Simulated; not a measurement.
# SrZn2Sb2 from LDA upwards

The starting cell is an entry of the Crystallography Open Database (1978):

```
Sr Zn Sb
1.0
     4.50000    0.00000    0.00000
    -2.25000    3.89711    0.00000
     0.00000    0.00000    7.71600
Sr Zn Sb
1 2 2
Direct
  0.00000 0.00000 0.00000
  0.33333 0.66667 0.63110
  0.66667 0.33333 0.36890
  0.33333 0.66667 0.26880
  0.66667 0.33333 0.73120
```

Atoms and cell were relaxed at zero pressure with plane-wave PAW DFT (one set of PAW datasets, made under PBE, for all functionals; 420 eV, r2SCAN 500 eV; 8×8×4 Γ-centred mesh, fermi-dirac occupations of width 0.100 eV; no spin polarisation, no spin-orbit coupling, no dispersion correction), keeping the symmetry (P-3m1, No. 164).

Task: What cells and energies do LDA, PBEsol, PBE, r2SCAN give?

Result: The relaxed conventional cells:

```csv
functional,a (Å),c (Å),volume (Å³/atom),formation energy (eV/atom)
LDA,4.427,7.485,25.41,-0.486
PBEsol,4.480,7.591,26.39,-0.471
PBE,4.562,7.742,27.90,-0.487
r2SCAN,4.513,7.724,27.25,-0.607
the entry,4.500,7.716,27.06,–
```

LDA gives the smallest volume and PBE the largest, 9.8 % more, the usual order, since LDA overbinds and PBE's gradient terms loosen the lattice. Against the entry's volume: LDA -6.1 %, PBEsol -2.5 %, PBE +3.1 %, r2SCAN +0.7 %; r2SCAN comes nearest. The formation energies span 0.14 eV an atom, lowest under r2SCAN.

Caveats: each relaxation keeps the start's symmetry, so a distorted cell may lie lower; computed cells are at 0 K with fixed nuclei, while the entry holds thermal expansion, often some tenths of a per cent in volume and more in soft crystals; formation energies are at zero smearing against the elements' usual phases under the same functional, gases as free molecules, uncorrected.

Run times: 5 timed runs behind this (inputs of 5 atoms) took 24 to 58 s of wall time each (median 43 s), on 2 threads of Intel Xeon Platinum 8488C (Sapphire Rapids). Launch command: `dft run input.yaml --threads 2 --pin off --max-ram 5632MiB --backend cpu --events-out ev --progress --plain --runs-dir out`. The hosts were shared with other jobs. The program was a development build.
